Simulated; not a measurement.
Computed with an electronic-structure code, DFT PBE, scalar-relativistic, plane waves, PAW, and for the lanthanide a 4f-in-core norm-conserving potential. All cells share a 690 eV cutoff and Γ-centred k meshes spaced at most about 0.3 Å⁻¹ (about 0.25 or finer for metals, 2π included). No spin polarisation.

Temperature and zero-point effects are left out.

Two relaxed structures of Sm₂C₃:

1.

```
Sm C
1.0
     4.21006    0.00000    0.00000
    -2.10503    3.64602    0.00000
     0.00000    0.00000    5.37129
Sm C
2 3
Direct
  0.33333 0.66667 0.23930
  0.66667 0.33333 0.76070
  0.33333 0.66667 0.71460
  0.66667 0.33333 0.28540
  0.00000 0.00000 0.00000
```

2.

```
Sm C
1.0
    -2.47041    2.47041    3.07104
     2.47041   -2.47041    3.07104
     2.47041    2.47041   -3.07104
Sm C
2 3
Direct
  0.50000 0.00000 0.50000
  0.00000 0.50000 0.50000
  0.77847 0.77847 0.00000
  0.22153 0.22153 0.00000
  0.00000 0.00000 0.00000
```

Problem. Which would you expect to be lower, and how large is the difference?

Solution. Cell 2 is lower, by 0.94 eV/atom. Cell 1 has space group P-3m1 (No. 164), 16.5 Å³/atom and no gap on its mesh; cell 2 has space group I4/mmm (No. 139), 15.0 Å³/atom and no gap. Counting C atoms around Sm (those within 1.25 times the shortest such distance or 1.15 times the sum of covalent radii, 1.27 where that leaves under three; a plus sign parts nearer from farther groups), cell 1 has Sm 8 and cell 2 has Sm 2+8. Cell 2 holds C–C units of three or more atoms (shortest 1.36 Å); in cell 1 the shortest C–C distance is 2.87 Å. The denser one is the lower, and pressure would at first widen the difference. Even the lower one lies +0.15 eV/atom against the reference forms of the elements (uncorrected), so neither is stable at this level. In cell 1, Sm is surrounded by 4 C at 2.44–2.55 Å and 4 C at 2.75–2.82 Å; C on a site of symmetry 3m is surrounded by 4 Sm at 2.44–2.55 Å, 1 Sm at 2.82 Å and 3 C at 2.87 Å; around C on a site of symmetry -3m lie 6 Sm at 2.75 Å and 6 C at 2.87 Å. In cell 2, around Sm lie 2 C at 2.47 Å, 4 C at 2.82 Å and 4 C at 3.00 Å; C on a site of symmetry 4mm has 1 C at 1.36 Å, 1 C at 2.72 Å, 4 Sm at 2.82 Å and 4 Sm at 3.00 Å; C on a site of symmetry 4/mmm has 2 C at 1.36 Å and 4 Sm at 2.47 Å. Both come from invented guesses. The lowest form computed isn't among them: it has space group I-43d (No. 220), 15.1 Å³/atom, is reached from a Materials Project cell and lies 0.36 eV/atom below the best shown.

Cells relaxed within their symmetry can be saddle points. Some structure types and database cells were kept out of the candidates from the start, so a known form may be missing.

The lanthanide is trivalent by construction, without f bands, f moments or other valences.
